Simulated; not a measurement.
**TiSi: a sublattice moved along a line**

Theory: DFT r2SCAN, scalar-relativistic, plane waves, PAW. Cutoff 500 eV, Γ-centred 12×18×18 k-points, Gaussian smearing of 0.15 eV. No spin polarisation. Energies are free energies at this smearing, counted from the undisturbed cell; pressure is positive in compression.

Reference structure (as given, not relaxed at this level; it stands at -1.9 GPa, and it needn't be the usual structure):

```yaml
crystal:
  lattice:
    - [3.79895, 0.00000, 0.00000]
    - [0.00000, 1.80670, 2.13948]
    - [0.00000, -1.80670, 2.13948]
  atoms:
    - { symbol: Ti, position: [0.00000, 0.04484, 0.04484] }
    - { symbol: Si, position: [0.50000, 0.55666, 0.55666] }
```

Every Ti atom is moved by x along the Cartesian unit vector (-0.655, 0.000, 0.755); the cell and all other atoms stay fixed. The cell is metallic on the mesh throughout.

```
  x (Å)  ΔE (meV/cell) force along x on the moved atoms (eV/Å) pressure (GPa)
-0.3000          219.2                                     1.57             2.5
-0.2250          119.8                                     1.10             0.6
-0.1500           52.9                                     0.70            -0.8
 0.0000            0.0                                     0.03            -1.9
 0.0750            9.0                                    -0.27            -1.8
 0.2250           98.0                                    -0.94            -0.1
 0.3000          183.3                                    -1.35             1.5
```

Timing: 6 of the runs behind this (r2SCAN single point; inputs of 2 atoms) needed 2.5 to 2.8 min of wall time each (median 2.7 min), on one thread of Intel Xeon at 2.5 GHz (Skylake/Cascade Lake). Launch command: `dft run input.yaml --threads 1 --pin off --max-ram 2560MiB --backend cpu --events-out ev --progress --plain --runs-dir out`. The hosts were shared, so the times are rough. The program was a development build.
